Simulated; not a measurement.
All cells below were computed with r2SCAN (plane-wave PAW, no spin polarisation, atoms fixed as given).

Question: Which of them gave these results: no gap, pressure 3.5 GPa, largest force 0.00 eV/Å, largest positive Bader charge +1.70 e?
A.
AgI2 (500 eV, 9×9×3 mesh on the cell that ran, as a rule the primitive one, fermi-dirac 0.1 eV)
```cif
data_structure
_symmetry_space_group_name_H-M 'Cmc2_1'
_symmetry_Int_Tables_number 36
_cell_length_a 4.6420
_cell_length_b 7.2649
_cell_length_c 13.6732
_cell_angle_alpha 90.000
_cell_angle_beta 90.000
_cell_angle_gamma 90.000
_cell_volume 461.11
loop_
_atom_site_label
_atom_site_type_symbol
_atom_site_symmetry_multiplicity
_atom_site_Wyckoff_symbol
_atom_site_fract_x
_atom_site_fract_y
_atom_site_fract_z
_atom_site_occupancy
Ag1 Ag 4 a 0.50000 0.15860 0.99610 1
I1 I 4 a 0.50000 0.41060 0.86320 1
I2 I 4 a 0.50000 0.90690 0.12890 1
```
B.
LuB2Os3 (500 eV, 7×7×11 mesh on the cell that ran, as a rule the primitive one, fermi-dirac 0.0149 eV)
Space group P6/mmm (No. 191). a = 5.425 Å, b = 5.425 Å, c = 3.047 Å, α = 90.00°, β = 90.00°, γ = 120.00°
```
atom  site  symmetry       x       y       z
   B    2c      -6m2  0.3333  0.6667  0.0000
  Os    3g       mmm  0.5000  0.0000  0.5000
  Lu    1a     6/mmm  0.0000  0.0000  0.0000
```
C.
BTe3 (500 eV, 3×3×3 mesh on the cell that ran, as a rule the primitive one, fermi-dirac 0.0859 eV)
```
Te B
1.0
     6.74822    0.04895    0.06381
    -3.33172    5.56959    0.01441
     0.06837    0.05730    7.16892
Te B
6 2
Direct
  0.33145 0.00902 0.26426
  0.31167 0.31788 0.73963
  0.96537 0.30694 0.29575
  0.68071 0.99707 0.75431
  0.66558 0.65287 0.24322
  0.98762 0.67260 0.76228
  0.33631 0.65465 0.24774
  0.63292 0.33264 0.75780
```

Answer: B. The others gave AgI2: no gap, 0.1 GPa; BTe3: no gap, -5.5 GPa.

Origins: AgI2, a known structure type with other elements, at an estimated volume; LuB2Os3, a database entry at a rescaled volume; BTe3, a known structure type with other elements, at an estimated volume. Caveats for one or more cells: many states at the Fermi level without spin polarisation, so a magnetic state may lie lower; the k mesh is coarse if the cell is a metal.

Timing: 3 timed runs behind this (inputs of 6 to 8 atoms) took 78 s to 4.6 min of wall time each, on one thread (processor not recorded). The program was a development build.
